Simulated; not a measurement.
# Two runs on SrGaSiH

The cell is COD entry 4124020, as deposited and not checked against the literature; nothing was relaxed. The listed cell was then made from it by scaling, straining or moving an atom.

First run: DFT, PBE, all-electron PAW with datasets made for the crystal, scalar-relativistic.

Command: `dft run input.yaml --threads 1 --pin off --max-ram 4096MiB --backend cpu --events-out ev --progress --plain --runs-dir out` The run took 17 s on 1 thread of Intel(R) Xeon(R) Processor @ 2.70GHz (shared host), peak memory 0.7 GiB.

```yaml
crystal:
  lattice:
    - [4.2567691447, 0.0, 0.0]
    - [-2.1283845724, 3.6864702174, 0.0]
    - [0.0, 0.0, 5.084522775]
  atoms:
    - { symbol: Sr, position: [0.0, 0.0, 0.0] }
    - { symbol: Ga, position: [0.6666666667, 0.3333333333, 0.5494] }
    - { symbol: Si, position: [0.3333333333, 0.6666666667, 0.4444] }
    - { symbol: H, position: [0.6666666667, 0.3333333333, 0.9031] }
kpoints:
  mp_grid: { grid: [7, 7, 5] }
scf:
  occupations: { method: fermi_dirac, width: 0.02 }
hamiltonian:
  xc: pbe
  pseudopotentials: { kind: all_electron, datasets: crystal }
output:
  forces: true
  stress: true
  eigenvalues: true
  efg: { contact_densities: true }
```

Result: converged; pressure -2.45 GPa; largest force 0.077 eV/Å; gap on the k mesh 0.78 eV (the mesh can miss the band edges); 9 SCF iterations.

The input is then changed:

```diff
@@ -5,12 +5,13 @@
     - [0.0, 0.0, 5.084522775]
   atoms:
-    - { symbol: Sr, position: [0.0, 0.0, 0.0] }
-    - { symbol: Ga, position: [0.6666666667, 0.3333333333, 0.5494] }
-    - { symbol: Si, position: [0.3333333333, 0.6666666667, 0.4444] }
-    - { symbol: H, position: [0.6666666667, 0.3333333333, 0.9031] }
+    - { symbol: Sr, position: [0.0, 0.0, 0.0], spin: -2.0 }
+    - { symbol: Ga, position: [0.6666666667, 0.3333333333, 0.5494], spin: -4.0 }
+    - { symbol: Si, position: [0.3333333333, 0.6666666667, 0.4444], spin: 0.5 }
+    - { symbol: H, position: [0.6666666667, 0.3333333333, 0.9031], spin: 0.5 }
 kpoints:
   mp_grid: { grid: [7, 7, 5] }
 scf:
   occupations: { method: fermi_dirac, width: 0.02 }
+  mixing: { preconditioner: local_kerker }
 hamiltonian:
   xc: pbe
@@ -21,3 +22,5 @@
   eigenvalues: true
   efg: { contact_densities: true }
+magnetization:
+  spin_polarized: true
```

Problem. What does the second run give?

Solution. It converged; pressure -2.45 GPa; largest force 0.077 eV/Å; moment 0.00 μB; 7 SCF iterations.

The results part of its log:

```
WARN: the starting moments were not kept: the SCF closed with an absolute magnetisation of 1.0e-8 μB, where they sum to 7 μB in size (4 sites). That is at most 0.1 of that sum. Measured as dr2_m measures the in/out step, that magnetisation stands 7.4e-18 eV from none, at or under the dr2_threshold of 1.0e-7 eV: it is no larger than a step whose dr2_m would equal this threshold. The system may hold no moment; this SCF shows only that its start led to no more than that. This SCF took its magnetisation from a saved state (the deck's checkpoint.read, a session's seed or a resume), or from the single point or search that the run made first, and not from the starting moments. Where the run's atoms have moved since that state, how it is taken is a key of its own (checkpoint.density_extrapolation: follow_atoms, where typed, takes the whole of its magnetisation to them with its atoms, but for some exceptions; the density_extrapolation keyword of a session's seed is the same key). To be rid of a resumed run's state, run its deck in a fresh run directory. To be rid of the state of a single point that the run made first, give starting moments in the input or, where a deck that gives them still makes one, type scf.lower_state_search: off. To try another start, run it without that state. A second SCF, from the converged charge density, with the starting moments and any scf.initial_density.shell_occupations laid on it anew, would have followed, and was not run: the deck does not ask for one (magnetization.retry_lost_moments is false, the default). To let it run, set magnetization.retry_lost_moments: true and run the deck again, where that key's refused combinations let it; where memory then withholds it, that run's warning says so.
SCF 1 converged in 7 iterations: F = -147328.726197 eV  dr2 = 6.90e-8
  Residual-converged pass: ⟨swp⟩=2.9  Hψ=2624  notcnv=0  max |occ|·‖R‖ = 6.4e-6 eV (tolerance 6.7e-6 eV)  dr2=6.83e-8  dr2_m=1.53e-17  dr2_onsite=4.64e-8  max |Δocc| = 2.2e-14
  greatest PAW one-centre occupation: 0.986 electrons in one spin orbital (limit 2), on the Sr atom at site 0 (counted from 0), in its partial waves of l = 0
SCF converged after 7 iterations
Magnetization: 0.0000 μB (14.0000 up, 14.0000 down)
Absolute magnetization: 0.0000 μB (∫|ρ↑−ρ↓|)
Spin contamination: 0.0879 ħ² per cell (⟨S²⟩ above its minimum at these occupations)
Per-site moments (μB) at R_I (Å): [(7.430338310150836e-12, 1.0339501171760703), (-2.0532983674169285e-10, 0.7418382285259687), (5.01588290082488e-10, 1.0374231690225209), (-1.492799242218424e-11, 0.7418382285259687)]
Free energy (F): -147328.726197 eV
Harris-Foulkes:  -147328.726197 eV  (|F-HF|=8.59e-9)
Internal energy: -147328.726197 eV  (E = F + TS)
E sigma→0 (E₀):  -147328.726197 eV
Past the cutoff: the bands carry plane waves up to 1.75 times it, of which those up to 1.5 times it add -0.000180 eV an atom, each by itself; the spheres take 0.000232 eV an atom off the energy for waves past 1.75 times it
By the cutoff:   a pressure is off by up to 0.006 GPa (1.2 times the spheres' own share and the shells' term, over an atom's volume, and 0.004 GPa: a bound that held against runs at twice the plane waves)
Past the cutoffs: a stress includes 0.0013 GPa for waves and charges beyond them, in addition to the slope of what the spheres take
In the spheres:  the bands' charges fall short by 1.0e-6 e at most (sound up to 1e-3)
Fermi energy:    8.941421 eV
--- Per-component energies (eV) ---
  The terms above E_closure are by the made datasets' own strengths, without shells solved beside the bands.
--- Forces (eV/Å), atoms counted from 1 ---
  atom   1  Sr     0.00000000    -0.00000000    -0.00253603
  atom   2  Ga     0.00000000    -0.00000000     0.05956882
  atom   3  Si    -0.00000000     0.00000000     0.01998648
  atom   4  H      0.00000000     0.00000000    -0.07692639
  max |Σ_I F_I| component: 9.29e-5 eV/Å
--- Stress (GPa, compression-positive) ---
       -2.722948       0.000000      -0.000000
        0.000000      -2.722948      -0.000000
       -0.000000      -0.000000      -1.900416
  P = ⅓ Tr σ = -2.4488 GPa (-24.488 kbar)
--- PAW observables at the nuclei: V_zz in 10²¹ V/m², potentials from the cell's mean, atoms counted from 1 ---
  atom   1  Sr V_zz =    +3.241053   η = 0.0000   by run symmetry: allowed
            electrostatic potential = -5507.501223 V   contact ρ = 401134.960336 e/Å³   contact ρ_s (e/Å³): all electrons -0.000000, valence -0.000000
  atom   2  Ga V_zz =    +5.815073   η = 0.0000   by run symmetry: allowed
            electrostatic potential = -4130.142446 V   contact ρ = 187489.070619 e/Å³   contact ρ_s (e/Å³): all electrons +0.000000, valence -0.000000
  atom   3  Si V_zz =    -3.008846   η = 0.0000   by run symmetry: allowed
            electrostatic potential = -1359.652032 V   contact ρ = 12821.181953 e/Å³   contact ρ_s (e/Å³): all electrons +0.000000, valence +0.000000
  atom   4  H  V_zz =    +0.242269   η = 0.0000   by run symmetry: allowed
            electrostatic potential = -42.868618 V   contact ρ = 2.801987 e/Å³   contact ρ_s (e/Å³): all electrons -0.000000, valence -0.000000
--- Band table (eV; the first three rows and the last of 64) ---
  k-point 0 ↑: bands = ["-26.5969", "-8.6950", "-8.5291", "-8.5291", "-6.0138", "-5.9540", "-5.9540", "-5.9228", "-5.9228", "-1.0286", "4.3343", "7.0798", "8.1978", "8.1978", "9.5454", "11.9019", "11.9019", "12.9884", "12.9884", "12.9887"]
  k-point 1 ↑: bands = ["-26.5967", "-8.7110", "-8.5285", "-8.5285", "-6.0120", "-5.9542", "-5.9542", "-5.9226", "-5.9226", "-0.8699", "3.7287", "7.6724", "8.3140", "8.3140", "9.6982", "11.2636", "11.2636", "12.4721", "12.4721", "12.5273"]
  k-point 2 ↑: bands = ["-26.5964", "-8.7364", "-8.5275", "-8.5275", "-6.0092", "-5.9547", "-5.9547", "-5.9224", "-5.9224", "-0.5646", "2.9315", "8.5450", "8.5450", "8.5631", "9.6990", "10.6894", "10.6894", "11.7825", "11.7825", "11.9659"]
  k-point 31 ↓: bands = ["-26.5839", "-8.6985", "-8.6809", "-8.6345", "-5.9892", "-5.9632", "-5.9466", "-5.9226", "-5.9160", "1.2804", "2.2804", "4.8709", "5.8017", "7.5564", "11.3213", "12.2317", "12.5666", "13.2264", "13.4134", "14.3210"]
```
